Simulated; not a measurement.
# LiMg: an axial (c/a) deformation path

The task here is to estimate one member of a computed series from the others.

Method: DFT PBEsol, scalar-relativistic, plane waves, PAW.

1 further run of the same task is left out (set aside as unsound or not needed).

## The system as given

Symmetry: P-6m2, No. 187, hexagonal system. The conventional cell has a = 3.108 Å, b = 3.108 Å, c = 5.025 Å, α = 90.00°, β = 90.00°, γ = 120.00°. Around Li (site symmetry -6m2) lie 6 Mg at 3.09 Å and 6 Li at 3.11 Å. Mg (site symmetry -6m2) has 6 Li at 3.09 Å and 6 Mg at 3.11 Å as nearest neighbours.

Structure file:

```cif
data_structure
_symmetry_space_group_name_H-M 'P-6m2'
_symmetry_Int_Tables_number 187
_cell_length_a 3.1085
_cell_length_b 3.1085
_cell_length_c 5.0255
_cell_angle_alpha 90.000
_cell_angle_beta 90.000
_cell_angle_gamma 120.000
_cell_volume 42.05
loop_
_atom_site_label
_atom_site_type_symbol
_atom_site_symmetry_multiplicity
_atom_site_Wyckoff_symbol
_atom_site_fract_x
_atom_site_fract_y
_atom_site_fract_z
_atom_site_occupancy
Li1 Li 1 a 0.00000 0.00000 0.00000 1
Mg1 Mg 1 f 0.66667 0.33333 0.50000 1
```

Source of the structure: the Materials Project (structure only).

Set-up of the first run:

File input.yaml:

```yaml
crystal:
  lattice:
    - [3.1084975175, 0.0, 0.0]
    - [-1.5542487587, 2.6920378177, 0.0]
    - [0.0, 0.0, 5.02546768]
  atoms:
    - { symbol: Li, position: [0.0, 0.0, 0.0] }
    - { symbol: Mg, position: [0.66666667, 0.33333333, 0.5] }
basis:
  ecutwfc: 420
kpoints:
  mp_grid: { grid: [6, 6, 4] }
hamiltonian:
  xc: pbesol
scf:
  occupations: { method: gaussian, width: 0.1 }
output:
  forces: true
  stress: true
  eigenvalues: true
```

Started as:

```
$ dft run input.yaml --threads 1 --pin off --max-ram 1228MiB --backend cpu --events-out ev --progress --plain --runs-dir out
```

Steps of the session up to this table: A first look at the start; The undisturbed cell; Point ρ = 0.850; Point ρ = 1.200; ρ = 0.920; At ρ = 1.100; Point ρ = 0.960; At ρ = 1.050; Point ρ = 0.800; Point ρ = 1.300.

One of the session's tables, all rows but one given; the rest of the session is left out.

Collected from the runs (energy zero: the undisturbed cell):

| ρ | ΔE (meV/atom) | pressure (GPa) |
| --- | --- | --- |
| 0.800 | 69.9 | 0.2 |
| 0.850 | 43.9 | 0.0 |
| 0.920 | ? | ? |
| 0.960 | 4.5 | -0.1 |
| 1.000 | 0.0 | 0.0 |
| 1.050 | 4.0 | 0.1 |
| 1.100 | 19.8 | 0.4 |
| 1.200 | 83.8 | 1.4 |
| 1.300 | 176.7 | 2.9 |

Q: Estimate the row for ρ = 0.920 from the others.

Worked estimate for «ΔE (meV/atom)». A straight line through the neighbours (0.850, 43.9) and (0.960, 4.5) gives 43.9 + (4.5 − 43.9) × (0.920 − 0.850) / (0.960 − 0.850) = 18.8; a parabola fitted to 4 rows on both sides gives 15.6.

As computed: ΔE (meV/atom): 15.1; pressure (GPa): -0.1. In «ΔE (meV/atom)» the line misses by +3.7 and the parabola by +0.5.

Time and hardware: 10 of the runs behind this (PBEsol single point; inputs of 2 atoms) took 1.1 to 13 s of wall time each (median 11 s), on one thread (processor not recorded). The program was a development build.
